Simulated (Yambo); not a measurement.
# HfO2 (Fm-3m) in Yambo: notebook

One crystal, HfO2, is run at these levels: PBEsol; tasks: optical spectrum, G0W0 quasiparticle levels.

All numbers are computed with Yambo 5.3.0; they aren't measurements. Logs are shortened: lines on timing, memory, paths and dates and some standing lists are left out, and cuts for length are marked.

## (1) The structure

Symmetry: Fm-3m, No. 225, cubic system. The conventional cell has a = 5.115 Å, b = 5.115 Å, c = 5.115 Å, α = 90.00°, β = 90.00°, γ = 90.00°. Hf (site symmetry m-3m) has 8 O at 2.21 Å as nearest neighbours. Around O (site symmetry -43m) lie 4 Hf at 2.21 Å.

Measurements of this composition are mostly on another form, of space group No. 14.

## (2) Optical spectrum, PBEsol

optics4.in reads:

```
optics
chi
Chimod= "HARTREE"
% BndsRnXd
 1 | 32 |
%
NGsBlkXd= 1 Ry
% LongDrXd
 1 | 1 | 1 |
%
% QpntsRXd
 1 | 1 |
%
% EnRngeXd
 0 | 20 | eV
%
% DmRngeXd
 0.1 | 0.1 | eV
%
ETStpsXd= 200
```

scf.in reads:

```
&CONTROL
  calculation = 'scf'
  prefix = 'pwscf'
  outdir = './tmp'
  pseudo_dir = './pseudo'
/
&SYSTEM
  ibrav = 0
  nat = 3
  ntyp = 2
  ecutwfc = 84
  nbnd = 19
  occupations = 'smearing'
  smearing = 'fd'
  degauss = 0.00367493
  force_symmorphic = .true.
/
&ELECTRONS
  conv_thr = 6d-10
  electron_maxstep = 120
  mixing_beta = 0.5
/
ATOMIC_SPECIES
Hf   178.4900 Hf.upf
O     15.9990 O.upf
CELL_PARAMETERS angstrom
   0.0000000000    2.5575000000    2.5575000000
   2.5575000000    0.0000000000    2.5575000000
   2.5575000000    2.5575000000    0.0000000000
ATOMIC_POSITIONS crystal
Hf     0.0000000000    0.0000000000    0.0000000000
O      0.7500000000    0.7500000000    0.7500000000
O      0.2500000000    0.2500000000    0.2500000000
K_POINTS automatic
12 12 12 0 0 0
```

nscf.in reads:

```
&CONTROL
  calculation = 'nscf'
  prefix = 'pwscf'
  outdir = './tmp'
  pseudo_dir = './pseudo'
/
&SYSTEM
  ibrav = 0
  nat = 3
  ntyp = 2
  ecutwfc = 84
  nbnd = 32
  occupations = 'fixed'
  force_symmorphic = .true.
/
&ELECTRONS
  conv_thr = 1d-08
  diago_full_acc = .true.
  diago_thr_init = 1d-06
/
ATOMIC_SPECIES
Hf   178.4900 Hf.upf
O     15.9990 O.upf
CELL_PARAMETERS angstrom
   0.0000000000    2.5575000000    2.5575000000
   2.5575000000    0.0000000000    2.5575000000
   2.5575000000    2.5575000000    0.0000000000
ATOMIC_POSITIONS crystal
Hf     0.0000000000    0.0000000000    0.0000000000
O      0.7500000000    0.7500000000    0.7500000000
O      0.2500000000    0.2500000000    0.2500000000
K_POINTS automatic
12 12 12 0 0 0
```

Potentials or basis: PseudoDojo 0.4.1 SR PBEsol standard.

Run with:

```console
> OMP_NUM_THREADS=1 pw.x -in scf.in > scf.out
> OMP_NUM_THREADS=1 pw.x -in nscf.in > nscf.out
> cd tmp/pwscf.save; p2y; mv SAVE ../..; cd ../..
> OMP_NUM_THREADS=1 yambo
> OMP_NUM_THREADS=1 yambo -F optics4.in -J optics4 -C optics4_out
```

Yambo's report:

```text
[... sections 02.01 to 02.04 as in the set-up run ...]

  [02.05] Energies & Occupations
  ==============================

  [X] === General ===
  [X] Electronic Temperature                        :  0.000000  0.000000 [eV K]
  [X] Bosonic    Temperature                        :  0.000000  0.000000 [eV K]
  [X] Finite Temperature mode                       : no
  [X] El. density                                   :  0.71736E+24 [cm-3]
  [X] Fermi Level                                   :  11.78412 [eV]

  [X] === Gaps and Widths ===
  [X] Conduction Band Min                           :  3.641105 [eV]
  [X] Valence Band Max                              :  0.000000 [eV]
  [X] Filled Bands                                  :  12
  [X] Empty Bands                                   :   13   32
  [X] Direct Gap                                    :  3.641105 [eV]
  [X] Direct Gap localized at k                     :   43
  [X] Indirect Gap                                  :  3.641105 [eV]
  [X] Indirect Gap between kpts                     :   43   43
  [X] Last valence band width                       :  1.818354 [eV]
  [X] 1st conduction band width                     :  1.024064 [eV]

 [03] Transferred momenta grid and indexing
 ==========================================

 IBZ Q-points                                      :   72
 BZ  Q-points                                      :  1728

 K/Q-points units:
 rlu = crystal or reduced units; cc = cartesian coordinates; iku = interal k-units

 Q [ 1]         [rlu]:  0.000000  0.000000  0.000000
 Q [ 2]         [rlu]: -0.19202E-17 -0.19202E-17  0.83333E-01
 Q [ 3]         [rlu]:  0.68344E-17  0.68344E-17  0.16667
 Q [ 4]         [rlu]: -0.89636E-17 -0.89636E-17  0.25000
 Q [ 5]         [rlu]:  0.13669E-16  0.13669E-16  0.33333
 Q [ 6]         [rlu]: -0.63977E-17 -0.63977E-17  0.41667
 Q [ 7]         [rlu]:  0.17927E-16  0.17927E-16 -0.50000
 Q [ 8]         [rlu]: -0.16270E-17  0.83333E-01  0.83333E-01
 Q [ 9]         [rlu]:  0.12829E-17  0.83333E-01  0.16667
 Q [10]         [rlu]: -0.38403E-17  0.83333E-01  0.25000
 Q [11]         [rlu]: -0.89636E-17  0.83333E-01  0.33333
 Q [12]         [rlu]:  0.11538E-16  0.83333E-01  0.41667
 Q [13]         [rlu]: -0.42670E-17  0.83333E-01  0.50000
 Q [14]         [rlu]:  0.29840E-17  0.83333E-01 -0.41667
 Q [15]         [rlu]: -0.42840E-17  0.83333E-01 -0.33333
[... 33 lines left out ...]
 Q [49]         [rlu]:  0.083333  0.250000  0.333333
 Q [50]         [rlu]:  0.083333  0.250000  0.416667

 Remaining 22 points informations can be written running with -fatlog

 [04] Dipoles
 ============

  [04.01] Setup: observables and procedures
  =========================================

  [WARNING] [x,Vnl] slows the Dipoles computation. To neglect it rename the ns.kb_pp file
  [WF-Oscillators/G space/Transverse up loader] Normalization (few states)  min/max  :  0.19851E-16   1.0000

  [WR./optics4//ndb.dipoles]------------------------------------------------------
   Brillouin Zone Q/K grids (IBZ/BZ)                :    72  1728    72  1728
   RL vectors                                       :   3719 [WF]
   Fragmentation                                    : yes
   Electronic Temperature                           :  0.000000 [K]
   Bosonic    Temperature                           :  0.000000 [K]
   DIP band range                                   :    1   32
   DIP band range limits                            :  12  13
   DIP e/h energy range                             : -1.000000 -1.000000 [eV]
   RL vectors in the sum                            :   3719
   [r,Vnl] included                                 : yes
   Bands ordered                                    : yes
   Direct v evaluation                              : no
   Approach used                                    : G-space v
   Dipoles computed                                 : R V P [G-space]
   Wavefunctions                                    : Perdew, Burke & Ernzerhof SOL(X)+Perdew, Burke & Ernzerhof SOL(C)

  [WARNING] [r,Vnl^pseudo] included in position and velocity dipoles.

  [WARNING] In case H contains other non local terms, these are neglected

 [05] Optics
 ===========

 [X-CG] R(p) Tot o/o(of R):    14620   414720      100
```

Wall time 60 s (1 thread of Intel Xeon 6975P-C (Granite Rapids), shared host); peak memory 0.6 GiB.

What came out:

* Band gap on the k mesh, mean-field level: 3.64 eV, direct
* Absorption peak: 9.05 eV
* Electronic dielectric constant along the field: 5.33
* Electronic dielectric constant along the field, independent particles: 5.36

Dielectric function (along the field direction of the input):
| energy (eV) | real part | imaginary part |
| --- | --- | --- |
| 0.30 | 5.33 | 0.05 |
| 0.90 | 5.39 | 0.05 |
| 1.61 | 5.52 | 0.06 |
| 2.31 | 5.76 | 0.07 |
| 3.02 | 6.17 | 0.10 |
| 3.62 | 6.78 | 0.16 |
| 4.32 | 8.50 | 0.72 |
| 5.03 | 8.05 | 4.20 |
| 5.73 | 6.74 | 3.39 |
| 6.33 | 7.35 | 5.03 |
| 7.04 | 7.36 | 6.25 |
| 7.74 | 5.31 | 8.13 |
| 8.44 | 3.19 | 8.87 |
| 9.05 | -0.03 | 10.38 |
| 9.75 | -2.94 | 4.97 |
| 10.45 | -1.36 | 3.66 |
| 11.16 | -0.65 | 3.20 |
| 11.76 | -1.89 | 3.13 |
| 12.46 | -1.31 | 1.65 |
| 13.17 | -0.45 | 1.22 |
| 13.87 | -0.31 | 1.35 |
| 14.47 | -0.27 | 1.26 |
| 15.18 | -0.11 | 0.63 |
| 15.88 | 0.53 | 0.55 |
| 16.58 | 0.89 | 0.86 |
| 17.19 | 0.91 | 1.01 |
| 17.89 | 0.26 | 0.95 |
| 18.59 | 0.96 | 0.49 |
| 19.30 | 1.44 | 1.13 |
| 20.00 | 1.64 | 1.54 |

Caveat: these spectra lack excitons; spin-orbit coupling is left out, which moves the levels of the heavy elements. A hybrid or GW would open this gap; PBEsol tends to underestimate it.

## (3) Optical spectrum, PBEsol

optics5.in reads:

```
optics
chi
tddft
Chimod= "LRC"
% BndsRnXd
 1 | 32 |
%
NGsBlkXd= 1 Ry
% LongDrXd
 1 | 0 | 0 |
%
% QpntsRXd
 1 | 1 |
%
% EnRngeXd
 0 | 15 | eV
%
% DmRngeXd
 0.2 | 0.2 | eV
%
ETStpsXd= 200
LRC_alpha= -0.2
```

scf.in is that of step 2.

nscf.in is that of step 2.

Potentials or basis: PseudoDojo 0.4.1 SR PBEsol standard.

Run with:

```console
> OMP_NUM_THREADS=1 pw.x -in scf.in > scf.out
> OMP_NUM_THREADS=1 pw.x -in nscf.in > nscf.out
> cd tmp/pwscf.save; p2y; mv SAVE ../..; cd ../..
> OMP_NUM_THREADS=1 yambo
> OMP_NUM_THREADS=1 yambo -F optics5.in -J optics5 -C optics5_out
```

Yambo's report:

```text
[... sections 02.01 to 02.04 as in the set-up run ...]

  [02.05] Energies & Occupations
  ==============================

  [X] === General ===
  [X] Electronic Temperature                        :  0.000000  0.000000 [eV K]
  [X] Bosonic    Temperature                        :  0.000000  0.000000 [eV K]
  [X] Finite Temperature mode                       : no
  [X] El. density                                   :  0.71736E+24 [cm-3]
  [X] Fermi Level                                   :  11.78412 [eV]

  [X] === Gaps and Widths ===
  [X] Conduction Band Min                           :  3.641105 [eV]
  [X] Valence Band Max                              :  0.000000 [eV]
  [X] Filled Bands                                  :  12
  [X] Empty Bands                                   :   13   32
  [X] Direct Gap                                    :  3.641105 [eV]
  [X] Direct Gap localized at k                     :   43
  [X] Indirect Gap                                  :  3.641105 [eV]
  [X] Indirect Gap between kpts                     :   43   43
  [X] Last valence band width                       :  1.818354 [eV]
  [X] 1st conduction band width                     :  1.024064 [eV]

 [03] Transferred momenta grid and indexing
 ==========================================

 IBZ Q-points                                      :   72
 BZ  Q-points                                      :  1728

 K/Q-points units:
 rlu = crystal or reduced units; cc = cartesian coordinates; iku = interal k-units

 Q [ 1]         [rlu]:  0.000000  0.000000  0.000000
 Q [ 2]         [rlu]: -0.19202E-17 -0.19202E-17  0.83333E-01
 Q [ 3]         [rlu]:  0.68344E-17  0.68344E-17  0.16667
 Q [ 4]         [rlu]: -0.89636E-17 -0.89636E-17  0.25000
 Q [ 5]         [rlu]:  0.13669E-16  0.13669E-16  0.33333
 Q [ 6]         [rlu]: -0.63977E-17 -0.63977E-17  0.41667
 Q [ 7]         [rlu]:  0.17927E-16  0.17927E-16 -0.50000
 Q [ 8]         [rlu]: -0.16270E-17  0.83333E-01  0.83333E-01
 Q [ 9]         [rlu]:  0.12829E-17  0.83333E-01  0.16667
 Q [10]         [rlu]: -0.38403E-17  0.83333E-01  0.25000
 Q [11]         [rlu]: -0.89636E-17  0.83333E-01  0.33333
 Q [12]         [rlu]:  0.11538E-16  0.83333E-01  0.41667
 Q [13]         [rlu]: -0.42670E-17  0.83333E-01  0.50000
 Q [14]         [rlu]:  0.29840E-17  0.83333E-01 -0.41667
 Q [15]         [rlu]: -0.42840E-17  0.83333E-01 -0.33333
[... 33 lines left out ...]
 Q [49]         [rlu]:  0.083333  0.250000  0.333333
 Q [50]         [rlu]:  0.083333  0.250000  0.416667

 Remaining 22 points informations can be written running with -fatlog

 [04] Dipoles
 ============

  [04.01] Setup: observables and procedures
  =========================================

  [WARNING] [x,Vnl] slows the Dipoles computation. To neglect it rename the ns.kb_pp file
  [WF-Oscillators/G space/Transverse up loader] Normalization (few states)  min/max  :  0.19851E-16   1.0000

  [WR./optics5//ndb.dipoles]------------------------------------------------------
   Brillouin Zone Q/K grids (IBZ/BZ)                :    72  1728    72  1728
   RL vectors                                       :   3719 [WF]
   Fragmentation                                    : yes
   Electronic Temperature                           :  0.000000 [K]
   Bosonic    Temperature                           :  0.000000 [K]
   DIP band range                                   :    1   32
   DIP band range limits                            :  12  13
   DIP e/h energy range                             : -1.000000 -1.000000 [eV]
   RL vectors in the sum                            :   3719
   [r,Vnl] included                                 : yes
   Bands ordered                                    : yes
   Direct v evaluation                              : no
   Approach used                                    : G-space v
   Dipoles computed                                 : R V P [G-space]
   Wavefunctions                                    : Perdew, Burke & Ernzerhof SOL(X)+Perdew, Burke & Ernzerhof SOL(C)

  [WARNING] [r,Vnl^pseudo] included in position and velocity dipoles.

  [WARNING] In case H contains other non local terms, these are neglected

 [05] Optics
 ===========

 [X-CG] R(p) Tot o/o(of R):    14620   414720      100
```

Run time: 60 s. Hardware: 1 thread of Intel Xeon 6975P-C (Granite Rapids), shared host; peak memory 0.6 GiB.

What came out:

```
Band gap on the k mesh, mean-field level                              : 3.64 eV, direct
Absorption peak                                                       : 7.46 eV
Electronic dielectric constant along the field                        : 5.64
Electronic dielectric constant along the field, independent particles : 5.36
```

Dielectric function (along the field direction of the input):
```tsv
energy (eV)	real part	imaginary part
0.30	5.65	0.12
1.06	5.74	0.13
1.81	5.93	0.15
2.56	6.29	0.19
3.39	7.01	0.31
4.15	8.50	0.85
4.90	8.75	4.23
5.65	7.27	4.46
6.48	7.47	6.35
7.24	6.66	8.39
7.99	3.05	9.50
8.74	-0.16	8.72
9.57	-2.60	5.54
10.33	-1.56	3.63
11.08	-1.05	3.22
11.83	-1.66	2.63
12.66	-0.89	1.50
13.42	-0.21	1.43
14.17	-0.27	1.47
15.00	-0.19	0.84
```

Caveat: the long-range kernel's strength is typed, not fitted to the crystal's screening; independent-particle spectra lack excitons; spin-orbit coupling is left out, which moves the levels of the heavy elements.

[end of part 1 of 2]
